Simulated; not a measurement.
All numbers below come from DFT PBE, scalar-relativistic, plane waves, PAW. Settings: cutoff 420 eV, Γ-centred meshes spaced at most about 0.3 Å⁻¹, and about 0.25 Å⁻¹ or finer for metals (2π included), Gaussian smearing. No spin polarisation.

These are static total energies at zero pressure.

Two forms of HgI2 were relaxed alike.

A.

```xyz
6
Lattice="2.7071 -3.7791 0.0000 2.7071 3.7791 0.0000 0.0000 0.0000 14.5540" Properties=species:S:1:pos:R:3 pbc="T T T"
Hg    2.7071   -1.1339    0.0622
Hg    2.7071    1.1339    7.3392
I     2.7071   -3.0557    1.8814
I     2.7071    3.0557    9.1584
I     2.7071    0.7694   12.7822
I     2.7071   -0.7694    5.5051
```

B.

```xyz
6
Lattice="0.0000 6.5781 6.5781 6.5781 0.0000 6.5781 6.5781 6.5781 0.0000" Properties=species:S:1:pos:R:3 pbc="T T T"
Hg    6.5781    6.5781    6.5781
Hg    9.8672    9.8672    9.8672
I     8.2227    4.9336    4.9336
I     4.9336    8.2227    4.9336
I     4.9336    4.9336    8.2227
I     8.2227    8.2227    8.2227
```

Question: Which would you expect to be lower, and how large is the difference?

Answer: A is lower, by 188 meV/atom. A has space group Cmc2_1 (No. 36), 49.6 Å³/atom and a gap of 2.41 eV on its mesh; B has the beta-cristobalite type, space group Fd-3m (No. 227), 94.9 Å³/atom and no gap. Counting I atoms around Hg (those within 1.25 times the shortest such distance or 1.15 times the sum of covalent radii), A has Hg 2 and B has Hg 4. In A, Hg has 2 I at 2.64–2.65 Å; around I on its first site lies 1 Hg at 2.65 Å; I on its second site is surrounded by 1 Hg at 2.64 Å. In B, Hg is surrounded by 4 I at 2.85 Å; around I lie 2 Hg at 2.85 Å. Origin: A, reached from a cell as deposited in COD; B, invented. The lowest form computed isn't among them: it has space group P4_2/nmc (No. 137), 47.4 Å³/atom, is reached from a Materials Project cell and lies 14 meV/atom below the best shown.

Weakly bound directions are ill-defined at this level, which has no dispersion term (Cmc2_1), and this can change margins and order among such cells. These runs have no spin–orbit coupling, which can matter for Hg and I. Kohn–Sham gaps at this level usually fall short of measured ones. The missing spin–orbit coupling can work the other way here. Cells relaxed within their symmetry can be saddle points. Some candidate types were left out of the draw beforehand, so a known form may be missing.
